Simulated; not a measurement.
## Ti₃AlC: how the energy converges with the cutoff

Ti₃AlC, P1, a = 4.240 Å, b = 4.194 Å, c = 4.181 Å, α, β, γ = 90.0°, 90.3°, 90.8°. The program: PBE, PAW, cutoff varied, Γ-centred 8×8×8 mesh on 5 atoms, Gaussian smearing 0.10 eV; no spin polarisation. Single points at one geometry with displaced atoms, the cutoff alone changed; ΔE is the energy at zero smearing over the run at 600 eV. The runs up to 350 eV lie under the cutoff recommended for these PAW datasets.

```
cutoff (eV)  ΔE (meV/atom)
        200        3520.10
        250         718.38
        300         116.84
        350          13.88
        420              ?
```

Assume ΔE falls exponentially with the cutoff, fit y = ln ΔE against x, the cutoff in eV, to the other rows, and predict the missing value.

y = 8.166, 6.577, 4.761, 2.630. Means x = 275.0, y = 5.5335; Σ(Δx)² = 12500, ΣΔxΔy = -460.6; the slope is their ratio. y = 15.67 − 0.03685 x, a factor of ten per 62 eV. At 420 eV this gives ΔE = 1.21 meV/atom. The run gave 1.54, a ratio of 0.79. Between neighbouring rows the decay runs from a factor of ten per 54 eV to one per 73 eV, so one exponential is only a rough guide.

Cost: 6 runs of about 6.8 core-minutes in all, on Intel Xeon Processor @ 2.50GHz (Skylake/Cascade Lake) (shared hosts).